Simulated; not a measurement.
Where the states of CaCu₂Si₂ lie

Space group I4/mmm (No. 139). a = 4.040 Å, b = 4.040 Å, c = 10.000 Å, α = 90.00°, β = 90.00°, γ = 90.00°
```csv
atom,site,symmetry,x,y,z
Ca,2a,4/mmm,0.0000,0.0000,0.0000
Si,4e,4mm,0.0000,0.0000,0.3840
Cu,4d,-4m2,0.0000,0.5000,0.2500
```

The runs use the primitive cell with vectors (-2.020, 2.020, 5.000), (2.020, -2.020, 5.000), (2.020, 2.020, -5.000) Å, to which the k mesh refers.

The cell is COD entry 7222657, as deposited and not checked against the literature; nothing was relaxed.

The calculation used an electronic-structure code, DFT, PBE, all-electron LAPW, scalar-relativistic.

Sampling and basis: a Γ-centred 9×9×12 k mesh, Fermi–Dirac smearing of 0.05 eV, basis error target 0.5 meV/atom, no spin polarisation; this mesh doesn't keep the crystal's whole symmetry, which leaves small spurious terms.

(1) Where is the centre of the filled Cu 3d states between -14 eV and the top of the filled states?

(2) Tabulate the density of states.

Answers

(1) -3.27 eV from the Fermi level.

(2) States per eV and cell, averaged over 0.6 eV, from -9.4 to 3.6 eV, with energies (bin centres) from the Fermi level; empty bins are left out. The partial columns, the largest 3 alone, are projections on Löwdin-orthogonalised atomic shells (those that the program's projection atoms carry: the occupied ones and, for some elements, an empty d or f shell; other empty shells have no column), summed over atoms of an element. Weights on diffuse s and p shells depend on that basis and aren't pure angular character.
| E (eV) | total | Cu 3d | Si 3p | Si 3s |
| --- | --- | --- | --- | --- |
| -9.2 | 2.02 | 0.08 | 0.15 | 1.44 |
| -8.6 | 0.48 | 0.02 | 0.07 | 0.30 |
| -8.0 | 0.63 | 0.04 | 0.14 | 0.29 |
| -7.4 | 1.29 | 0.12 | 0.29 | 0.63 |
| -6.8 | 1.14 | 0.18 | 0.22 | 0.63 |
| -5.6 | 0.07 | 0.02 | 0.04 | 0.00 |
| -5.0 | 3.06 | 0.90 | 1.48 | 0.11 |
| -4.4 | 3.18 | 1.77 | 1.04 | 0.07 |
| -3.8 | 9.83 | 7.92 | 1.60 | 0.05 |
| -3.2 | 16.49 | 15.03 | 0.99 | 0.12 |
| -2.6 | 3.72 | 3.01 | 0.47 | 0.09 |
| -2.0 | 3.04 | 1.39 | 1.13 | 0.22 |
| -1.4 | 2.85 | 0.96 | 1.39 | 0.13 |
| -0.8 | 2.77 | 0.63 | 1.60 | 0.12 |
| -0.2 | 1.87 | 0.34 | 1.09 | 0.09 |
| 0.4 | 1.32 | 0.19 | 0.77 | 0.05 |
| 1.0 | 0.97 | 0.10 | 0.51 | 0.02 |
| 1.6 | 0.88 | 0.07 | 0.38 | 0.03 |
| 2.2 | 2.04 | 0.11 | 0.56 | 0.28 |
| 2.8 | 1.94 | 0.07 | 0.38 | 0.17 |
| 3.4 | 3.17 | 0.08 | 0.44 | 0.13 |

Timing: the run behind this (5 atoms in its input) took 4.3 min on 2 threads (processor not recorded). The program was a development build.
